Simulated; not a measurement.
**NaH2C2N3O — electric field gradients**

The cell is a computed structure from the Materials Project (it need not be an observed phase), taken as it stands.

```cif
data_NaH2C2N3O
_symmetry_space_group_name_H-M 'P-62c'
_symmetry_Int_Tables_number 190
_cell_length_a 10.3028
_cell_length_b 10.3028
_cell_length_c 6.5984
_cell_angle_alpha 90.000
_cell_angle_beta 90.000
_cell_angle_gamma 120.000
loop_
_atom_site_label
_atom_site_type_symbol
_atom_site_symmetry_multiplicity
_atom_site_Wyckoff_symbol
_atom_site_fract_x
_atom_site_fract_y
_atom_site_fract_z
Na Na 6 g 0.0000 0.5933 0.5000
H7 H 6 h 0.1701 0.8131 0.7500
H8 H 6 h 0.3050 0.7817 0.7500
C19 C 6 h 0.0621 0.9144 0.2500
C20 C 6 h 0.2635 0.8771 0.2500
N31 N 6 h 0.0895 0.9353 0.7500
N32 N 6 h 0.1190 0.8198 0.2500
N33 N 6 h 0.0814 0.4749 0.2500
O O 6 h 0.1956 0.7303 0.7500
```

One atom of each set is listed.

Computed with an electronic-structure code: DFT, r2SCAN, plane waves and PAW, scalar-relativistic, 500 eV cutoff, Γ-centred 3×3×3 k-points, Fermi–Dirac smearing 0.02 eV.

C_Q = eQV_zz/h, which is 24.18 MHz for Q = 1 b and V_zz = 10²¹ V/m²; η = (V_xx − V_yy)/V_zz.

Na-23: I = 3/2, Q = 104.0 mb; ²H: I = 1, Q = 2.858 mb; 14N: I = 1, Q = 20.44 mb; ¹⁷O: I = 5/2, Q = -25.58 mb. Nuclear quadrupole moments: year-2017 set (Pyykkö).

(1) What field gradients does the calculation give at each kind of site?

## Answers

(1) 

```
site  atoms                                          first shell  V_zz (10²¹ V/m²)     η  C_Q (MHz)
  Na      6                    2 O at 2.44 Å, 4 N at 2.44–2.61 Å             -0.57  0.41      -1.43
  H7      6                    1 O at 1.01 Å; also 1 N at 1.82 Å              2.49  0.18      0.172
  H8      6                    1 O at 0.98 Å; also 1 O at 2.26 Å              3.89  0.11      0.269
 C19      6                                   3 N at 1.35–1.37 Å              2.59  0.16          –
 C20      6  2 N at 1.18–1.30 Å, angle 175°; also 2 Na at 3.27 Å             -3.37  0.05          –
 N31      6        2 C at 1.35 Å, angle 116°; also 1 H at 1.82 Å             -5.36  0.96      -2.65
 N32      6  2 C at 1.30–1.37 Å, angle 119°; also 2 Na at 2.61 Å              7.26  0.08       3.59
 N33      6                   1 C at 1.18 Å; also 2 Na at 2.44 Å             -3.34  0.69      -1.65
   O      6  2 H at 0.98–1.01 Å, angle 105°; also 2 Na at 2.44 Å            -14.15  0.86       8.75
```

At H7 and H8 V_zz points along its bond to O (within 2°) in each case. At C19 V_zz stands upright on the plane through its three neighbours (within 1°). At C20 V_zz points along the line of its two bonds (within 8°).

C has no stable isotope with a ground-state quadrupole moment in the table, so no C_Q is given.

At this cell the principal stresses reach 5 GPa in size with r2SCAN, which can matter for small gradients. The largest force is 1.3 eV/Å, so the atoms aren't at the calculated equilibrium and relaxing them would move these values. The lattice is static: at room temperature water may turn and average the couplings of its hydrogen. Where η is near 1 the sign of V_zz means little.

Timing: the run behind this (54 atoms in its input) needed 2.5 min of wall time on one thread of Intel Xeon Platinum 8375C (Ice Lake). Launch command: `dft run input.yaml --threads 1 --pin off --max-ram 2560MiB --backend cpu --events-out ev --progress --plain --runs-dir out`. The host was shared, so the time is rough. The program was a development build.
